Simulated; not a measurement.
## CdO: equation of state with PBE

The system is CdO.

```
CELL_PARAMETERS angstrom
3.64389 0.00000 0.00000
-1.82195 3.15571 0.00000
0.00000 0.00000 5.72849
ATOMIC_POSITIONS crystal
Cd 0.33333 0.66667 0.99866
Cd 0.66667 0.33333 0.49866
O 0.33333 0.66667 0.38624
O 0.66667 0.33333 0.88624
```

Measurements of this composition are mostly on another form, of space group No. 225.

- Program: an electronic-structure code
- Task: equation of state
- Functional: PBE
- Potentials or basis: all-electron LAPW, scalar-relativistic
- Basis error allowed: 0.001 eV/atom
- k mesh: 8 × 8 × 5
- Occupations: fermi-dirac, width 0.05 eV
- Spin: no spin polarisation

| Item | Value |
| --- | --- |
| Equilibrium volume | 16.91 Å³/atom |
| Bulk modulus at fixed shape and positions | 93 GPa |
| Pressure derivative of the bulk modulus | 4.6 |

Energy against volume, from the lowest point:
| volume (Å³/atom) | energy (meV/atom) |
| --- | --- |
| 15.480 | 40.97 |
| 15.809 | 23.22 |
| 16.139 | 10.84 |
| 16.468 | 3.27 |
| 16.797 | 0.00 |
| 17.127 | 0.59 |
| 17.456 | 4.63 |

All runs of the series together: 3.7 min on 2 threads of Arm Neoverse V1, on a shared host.

Caveat: the cell was scaled at fixed shape and fractional positions, which overstates the stiffness of a crystal with free parameters, most of all of layers and chains.
